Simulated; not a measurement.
## Run times of several calculations on Nb₂O₅

Cell: 14 atoms, space group P2_1/m, a = 6.803 Å, b = 3.857 Å, c = 7.826 Å, α = 90.00°, β = 90.12°, γ = 90.00°.

All runs are DFT with the program on 1 thread of Intel Xeon 6975P-C (Granite Rapids) (x86_64; 16 cores open to the job, memory cap 3.0 GiB, no GPU), a shared host.

Q: Rank the runs by wall time, shortest first.
A. single point, PBE, gradients read without the response of the cores, 420 eV, 3×5×3 k-points, smearing 0.02 eV
B. relaxation of the ions, PBE, gradients read without the response of the cores, 420 eV, 3×5×3 k-points, smearing 0.02 eV
C. single point at relaxed positions, r2SCAN, gradients read without the response of the cores, 500 eV, 3×5×3 k-points, smearing 0.02 eV

A: A (8.1 s, 0.56 GiB), C (17 s, 0.96 GiB), B (34 s, 0.57 GiB).
